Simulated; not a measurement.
**AlGaN₂: In on an Al site**

Method: DFT PBE, scalar-relativistic, plane waves, PAW. Settings: 420 eV cutoff, 2×2×2 k-mesh, shifted by half a step, Gaussian smearing of 0.01 eV, collinear spin in charge +1, -1 alone.

Host crystal, relaxed:

```
Al Ga N
1.0
     3.16827    0.00000    0.00000
     0.00000    3.16827    0.00000
     0.00000    0.00000    4.46314
Al Ga N
1 1 2
Direct
  0.50000 0.50000 0.50000
  0.00000 0.00000 0.00000
  0.50000 0.00000 0.73827
  0.00000 0.50000 0.26173
```

Supercell of 32 atoms, rows in host cell vectors: -2 0 -1; 2 0 -1; 0 -2 1. Atoms relax at the host's cell, keeping the symmetry that the supercell leaves at the site. The cell is small, so energies carry finite-size errors of tenths of an eV. The host's Kohn–Sham gap is 2.65 eV.

Defect: In on an Al site, charge +1.

Command:

```bash
dft run input.yaml --threads 4 --pin off --max-ram 6144MiB --backend cpu --events-out ev --progress --plain --runs-dir out
```

The input:

```yaml
crystal:
  lattice:
    - [-6.3365469572, 0.0, -4.4631407452]
    - [6.3365469572, 0.0, -4.4631407452]
    - [0.0, -6.3365469572, 4.4631407452]
  atoms:
    - { symbol: In, position: [1.0, 0.75, 0.25], spin: 0.2 }
    - { symbol: Al, position: [0.252576159, 0.002576159, 0.7563917511] }
    - { symbol: Al, position: [0.2538155921, 0.497423841, 0.25] }
    - { symbol: Al, position: [0.747423841, 0.0038155921, 0.25] }
    - { symbol: Al, position: [1.0, 0.25, 0.75] }
    - { symbol: Al, position: [0.5, 0.75, 0.75] }
    - { symbol: Al, position: [0.5, 0.25, 0.25] }
    - { symbol: Al, position: [0.7461844079, 0.4961844079, 0.7436082489] }
    - { symbol: Ga, position: [0.7469878051, 0.749933214, 0.5035730456] }
    - { symbol: Ga, position: [6.6786e-05, 0.0036398315, -0.002945409] }
    - { symbol: Ga, position: [-6.6786e-05, 0.4969878051, 0.5035730456] }
    - { symbol: Ga, position: [0.5065852405, 0.0030121949, 0.502945409] }
    - { symbol: Ga, position: [0.7463601685, 0.2434147595, -0.0035730456] }
    - { symbol: Ga, position: [0.2536398315, 0.750066786, -0.002945409] }
    - { symbol: Ga, position: [0.2530121949, 0.2565852405, 0.502945409] }
    - { symbol: Ga, position: [0.4934147595, 0.4963601685, -0.0035730456] }
    - { symbol: "N", position: [0.0056360478, 0.7556360478, 0.5264925526], spin: 0.2 }
    - { symbol: "N", position: [0.2571420115, 0.0071420115, 0.0038086454] }
    - { symbol: "N", position: [0.2568735212, 0.5093986467, 0.5009539749] }
    - { symbol: "N", position: [0.7593986467, 0.0068735212, 0.5009539749] }
    - { symbol: "N", position: [0.0059195463, 0.2584446717, -0.0009539749] }
    - { symbol: "N", position: [0.5084446717, 0.7559195463, -0.0009539749] }
    - { symbol: "N", position: [0.5033333661, 0.2533333661, 0.4961913546] }
    - { symbol: "N", position: [0.7291434952, 0.4791434952, -0.0264925526], spin: 0.2 }
    - { symbol: "N", position: [0.9943639522, 1.0208565048, 0.25], spin: 0.2 }
    - { symbol: "N", position: [0.2406013533, 0.2415553283, 0.7474748745] }
    - { symbol: "N", position: [0.2708565048, 0.7443639522, 0.25], spin: 0.2 }
    - { symbol: "N", position: [0.7428579885, 0.2466666339, 0.25] }
    - { symbol: "N", position: [0.9940804537, 0.4931264788, 0.7525251255] }
    - { symbol: "N", position: [0.4915553283, 0.9906013533, 0.7474748745] }
    - { symbol: "N", position: [0.4966666339, 0.4928579885, 0.25] }
    - { symbol: "N", position: [0.7431264788, 0.7440804537, 0.7525251255] }
  host:
    lattice:
      - [3.1682734786, 0.0, 0.0]
      - [0.0, 3.1682734786, 0.0]
      - [0.0, 0.0, 4.4631407452]
    atoms:
      - { symbol: Al, position: [0.5, 0.5, 0.5] }
      - { symbol: Ga, position: [0.0, 0.0, 0.0] }
      - { symbol: "N", position: [0.5, 0.0, 0.7382749166] }
      - { symbol: "N", position: [0.0, 0.5, 0.2617250834] }
total_charge: 1
basis:
  ecutwfc: 420
  xc_grid: 2
kpoints:
  mp_grid: { grid: [2, 2, 2], shift: [0.5, 0.5, 0.5] }
hamiltonian:
  xc: pbe
scf:
  occupations: { method: gaussian, width: 0.01 }
output:
  forces: true
  stress: false
  eigenvalues: true
  populations: true
  charged_corrections:
    defect_position: [1.0, 0.75, 0.25]
    epsilon: [[9.6244, 0.0, 0.0], [0.0, 9.6244, 0.0], [0.0, 0.0, 9.6691]]
  write_density: true
  write_potential: true
  elf: true
  volumetric_format: npy
magnetization:
  spin_polarized: true
relax:
  adjacent_minimum: "off"
  f_tol: 0.025
  max_steps: 45
```

From the output:

```
Warning: RAYON_NUM_THREADS=4 ignored (pool sized by the plan → 4); use --threads N
Crystal: 32 atoms, lattice volume = 358.407 Å³
Basis set: ecut = 420 eV, 6979 PW (Γ), exchange–correlation on 108×108×108 points (8 copies of the dense FFT grid, shifted against one another)
Bands: 141, of which v1, the nominal top of the filled ones, is band 109 counted from 1 (108 counted from 0)
Symmetry: 8 space group operations
Space group: I-42m (ITA 121), of the structure as read, at distance tolerance 7.1e-5 Å
k-points: 3 of 8 (time reversal used)
relax step   1: F+E_penalty+E_count = -45802.08467284 eV  Δ(F+E_penalty+E_count) = +0.000e0 eV  max|allowed force component| = 2.153e-1 eV/Å  Δτ_max = 0.0000 Å
relax step   2: F+E_penalty+E_count = -45802.09956330 eV  Δ(F+E_penalty+E_count) = -1.489e-2 eV  max|allowed force component| = 1.044e-1 eV/Å  Δτ_max = 0.0081 Å
relax step   3: F+E_penalty+E_count = -45802.10560611 eV  Δ(F+E_penalty+E_count) = -6.043e-3 eV  max|allowed force component| = 1.220e-2 eV/Å  Δτ_max = 0.0082 Å
relax step   4: F+E_penalty+E_count = -45802.10560612 eV  Δ(F+E_penalty+E_count) = -1.257e-8 eV  max|allowed force component| = 1.221e-2 eV/Å  Δτ_max = 0.0000 Å
SCF converged after 3 iterations
Free energy (F): -45802.105606 eV
E sigma→0 (E₀):  -45802.104899 eV
Fermi energy:    8.320200 eV
```

The relaxation gained 0.02 eV in 4 steps. Time: 2.2 min on 4 threads of Arm Neoverse N1, on a shared host, peak memory 1.4 GiB.